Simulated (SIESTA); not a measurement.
HgS under changes of volume

One of the cells (25.047 Å³/atom); the others are scaled copies at fixed shape and fractional positions:

```
Hg S
1.0
     0.00000    2.92585    2.92585
     2.92585    0.00000    2.92585
     2.92585    2.92585    0.00000
Hg S
1 1
Direct
  0.00000 0.00000 0.00000
  0.75000 0.75000 0.75000
```

Measurements of this composition are mostly on another form, of space group No. 152.

- Program: SIESTA 5.4.2
- Functional: PBE
- Potentials or basis: PseudoDojo 0.5 stringent (PBE files)
- Basis: DZP (energy shift 0.002 Ry)
- Grid cutoff: 800 Ry
- Energy shift: 0.002 Ry
- k mesh: 8 × 8 × 8
- Occupations: fermi-dirac, width 0.05 eV
- Spin: no spin polarisation

```tsv
volume (Å³/atom)	energy over the lowest point (meV/atom)	pressure (GPa)
23.544	99.20	10.2
24.045	?	?
24.546	47.10	6.6
25.047	28.95	5.0
25.548	15.37	3.7
26.049	5.85	2.4
26.550	0.00	1.3
```

What does the run at 24.045 Å³/atom give?

Energy over the lowest point 70.31 meV/atom; pressure 8.3 GPa.

Worked out: A Birch-Murnaghan fit of order 3 (a polynomial in V^(-2/3)) to the other rows has its minimum at 27.23 Å³/atom, just outside them, with B0 = V·E''(V) = 49 GPa and B' = 4.8. It gives 70.31 meV/atom at 24.045 Å³/atom, against the run's 70.31, and -dE/dV = 8.3 GPa, against 8.3.

Energies are extrapolated to zero smearing.

Caveats: semicore shells carry a single zeta, which can move pressures by several GPa and volumes by a few percent; the basis of atomic orbitals isn't converged, which shifts pressures, moduli and gaps.

Cost: 7 timed runs behind this (PBE single point; inputs of 2 atoms) needed 60 to 73 s of wall time each (median 67 s), on one thread of Intel Xeon at 2.5 GHz (Skylake/Cascade Lake). Launch command of the longest: `siesta HgS.fdf > HgS.out 2>&1`. The hosts were shared with other jobs, which can slow a run.
